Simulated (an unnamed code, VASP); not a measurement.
**Two plane-wave programs on CdF2**

The input INCAR:

```
SYSTEM = CdF2
PREC = Accurate
ENCUT = 520
EDIFF = 1E-6
ISMEAR = 0
SIGMA = 0.1
LREAL = .False.
LASPH = .True.
NELM = 100
ALGO = Normal
ISIF = 2
LWAVE = .False.
LCHARG = .True.
GGA = PE
LELF = .True.
LVHAR = .True.
NBANDS = 20
```

The input KPOINTS:

```
Automatic mesh
0
Gamma
  6 6 6
  0 0 0
```

File POSCAR:

```
CdF2
1.0
    3.1574402860      0.0000000000      0.0000000000
    0.0000000000      1.5351866803      3.5480822720
    0.0000000000     -1.5351866803      3.5480822720
Cd F
1 2
Direct
    0.5000000000      0.0121998394      0.0121998394
    0.0000000000      0.5678022359      0.5678022359
    0.5000000000      0.2949974246      0.2949974246
```

Input for the unnamed code:

```yaml
crystal:
  lattice:
    - [3.157440286, 0.0, 0.0]
    - [0.0, 1.5351866803, 3.548082272]
    - [0.0, -1.5351866803, 3.548082272]
  atoms:
    - { symbol: Cd, position: [0.5, 0.0121998394, 0.0121998394] }
    - { symbol: F, position: [0.0, 0.5678022359, 0.5678022359] }
    - { symbol: F, position: [0.5, 0.2949974246, 0.2949974246] }
basis:
  ecutwfc: 420
kpoints:
  mp_grid: { grid: [6, 6, 6] }
hamiltonian:
  xc: pbe
scf:
  occupations: { method: gaussian, width: 0.1 }
output:
  forces: true
  stress: true
  eigenvalues: true
```

Alike in both runs: task single point; functional PBE; k mesh 6 × 6 × 6; occupations gaussian, width 0.1 eV; no spin polarisation.

|  | VASP | unnamed code |
| --- | --- | --- |
| version | VASP 6.6.1 | unnamed code |
| potentials or method | VASP PAW PBE potentials, release 64 (Cd, F) | scalar-relativistic, plane waves, PAW |
| plane-wave cutoff (eV) | 520 | 420 |
| valence electrons in the cell | 26 | 34 |

The unnamed code gave:

- gap on the k mesh at the Fermi level (eV): 2.95
- least direct gap on the mesh (eV): 3.39
- pressure (GPa): 31.2
- largest component of the traceless stress (GPa): 7.09
- rms of the force components (eV/Å): 0.727

Estimate VASP's values.

gap on the k mesh at the Fermi level (eV): 2.90; least direct gap on the mesh (eV): 3.35; pressure (GPa): 33.3; largest component of the traceless stress (GPa): 7.86; rms of the force components (eV/Å): 0.791.

Atom by atom the forces differ by 0.064 eV/Å (rms over components). The two sets of potentials don't hold the same shells in valence.

Caveats: so large a pressure means that the cell lies far from this level's equilibrium, or that cutoff or potentials fall short (VASP); forces of over 1 eV/Å show positions far from the minimum, so gaps and moduli don't describe the material at rest. A k mesh can miss the band edges.

Run times:

|  | unnamed code | VASP |
| --- | --- | --- |
| wall time | 6.4 s | not given |
| run on | 1 thread | 1 core |
| processor | not recorded | Intel Xeon Platinum 8488C (Sapphire Rapids) |
| launch command | `dft run input.yaml --threads 1 --pin off --max-ram 1331MiB --backend cpu --events-out ev --progress --plain --runs-dir out` | `mpirun -np 1 vasp_std > vasp.out` |

Each time is that of a single run on a host shared with other jobs, which can slow it. A run may also have computed things that aren't shown. The unnamed code was a development build. These times show the scale of the cost.
